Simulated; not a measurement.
Input and command of a plane-wave DFT calculation:

```yaml
crystal:
  lattice:
    - [4.62, 0.0, 4.62]
    - [4.62, 4.62, 0.0]
    - [0.0, 4.62, 4.62]
  atoms:
    - { symbol: Zr, position: [0.0, 0.0, 0.0] }
    - { symbol: Zr, position: [0.0, 0.5, 0.0] }
    - { symbol: Zr, position: [0.5, 0.0, 0.0] }
    - { symbol: Zr, position: [0.5, 0.5, 0.0] }
    - { symbol: Zr, position: [0.0, 0.0, 0.5] }
    - { symbol: Zr, position: [0.0, 0.5, 0.5] }
    - { symbol: Zr, position: [0.5, 0.0, 0.5] }
    - { symbol: Zr, position: [0.5, 0.5, 0.5] }
    - { symbol: O, position: [0.25, 0.25, 0.25] }
    - { symbol: O, position: [0.25, 0.75, 0.25] }
    - { symbol: O, position: [0.75, 0.25, 0.25] }
    - { symbol: O, position: [0.75, 0.75, 0.25] }
    - { symbol: O, position: [0.25, 0.25, 0.75] }
    - { symbol: O, position: [0.25, 0.75, 0.75] }
    - { symbol: O, position: [0.75, 0.25, 0.75] }
    - { symbol: O, position: [0.75, 0.75, 0.75] }
basis:
  ecutwfc: 420
kpoints:
  mp_grid: { grid: [2, 2, 2], shift: [0.5, 0.5, 0.5] }
hamiltonian:
  xc: pbesol
scf:
  occupations: { method: fermi_dirac, width: 0.1034 }
output:
  forces: true
  stress: true
  eigenvalues: true
```

```bash
dft run input.yaml --threads 4 --pin off --max-ram 5120MiB --backend cpu --events-out ev --progress --plain --runs-dir out
```

Processor: Arm Neoverse V2, 4 threads, on a host shared with other jobs.

**Question.** Estimate time, memory and problem size.

**Answer.** About 0.91 s on 4 threads of Arm Neoverse V2, with other jobs on the host, peak memory 0.49 GiB. It solves 88 bands at 2 k points (the mesh reduced by the symmetry that the task leaves, which can be less than the crystal's) with about 3839 plane waves, in 8 SCF iterations.
